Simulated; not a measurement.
The system is LuAs.

```
Lu As
1.0
     0.00000    2.83819    2.83819
     2.83819    0.00000    2.83819
     2.83819    2.83819    0.00000
Lu As
1 1
Direct
  0.50000 0.50000 0.50000
  0.00000 0.00000 0.00000
```

The cell is a database's computed one.

Base run:

```yaml
Program: an electronic-structure code
Functional: LDA
Potentials_or_basis: built-in PAW
Cutoff: 420 eV
Density_cutoff: 1680 eV
k_mesh: 8 × 8 × 8
Occupations: fermi-dirac, width 0.05 eV
Spin: no spin polarisation
```

Its results: band gap on the k mesh none (metal or under the smearing width); pressure -5.5 GPa.

Task: The run is repeated on the same cell with these changes: functional from LDA to BLYP. What comes out?

Result: Band gap on the k mesh none (metal or under the smearing width); pressure 4.7 GPa.

BLYP binds less tightly than LDA, so the same cell stands under more pressure.

Caveats: the PAW data sets come from PBE, with cores solved anew for the run's functional, which leaves a small shift of forces and pressure; the potentials were made for another functional, which shifts forces and pressure (some runs).

Not every run made on this cell is shown here.

Wall times with 2 atoms in the input: BLYP band structure, 3 s; LDA band structure, 4.3 s. They ran on 2 threads of Arm Neoverse V1. The times give a sense of scale, and aren't a controlled comparison. The hosts were shared, and the program was a development build.
